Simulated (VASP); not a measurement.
ThH2 under changes of volume

One of the cells (14.374 Å³/atom); the others are scaled copies at fixed shape and fractional positions:

```
CELL_PARAMETERS angstrom
-2.06358 2.06358 2.53166
2.06358 -2.06358 2.53166
2.06358 2.06358 -2.53166
ATOMIC_POSITIONS crystal
Th 0.00000 0.00000 0.00000
H 0.25000 0.75000 0.50000
H 0.75000 0.25000 0.50000
```

```yaml
Program: VASP 6.6.1
Functional: r2SCAN
Potentials_or_basis: VASP PAW PBE potentials, release 64 (Th, H)
Cutoff: 520 eV
k_mesh: 9 × 9 × 9
Occupations: fermi-dirac, width 0.05 eV
Spin: no spin polarisation
```

| volume (Å³/atom) | energy over the lowest point (meV/atom) | pressure (GPa) |
| --- | --- | --- |
| 13.529 | 0.00 | 0.3 |
| 13.811 | 1.03 | -1.6 |
| 14.374 | 12.67 | -5.0 |
| 14.656 | 22.69 | -6.5 |
| 14.938 | ? | ? |

What does the run at 14.938 Å³/atom give?

Energy over the lowest point 35.17 meV/atom; pressure -7.8 GPa.

Worked out: A Birch-Murnaghan fit of order 2 (a polynomial in V^(-2/3)) to the other rows has its minimum at 13.59 Å³/atom with B0 = V·E''(V) = 98 GPa at fixed shape and positions, which overstates the stiffness. It gives 35.14 meV/atom at 14.938 Å³/atom, against the run's 35.17, and -dE/dV = -7.7 GPa, against -7.8.

Energies are extrapolated to zero smearing.

Caveats: the PAW data sets were made with another functional, which shifts forces and pressure a little.

Cost: 5 timed runs behind this (r2SCAN equation of state; inputs of 3 atoms) needed 3.1 to 4.2 min of wall time each (median 3.6 min), on one MPI rank of Intel Xeon Platinum 8488C (Sapphire Rapids). Launch command: `mpirun -np 1 vasp_std > vasp.out`. The hosts were shared with other jobs.
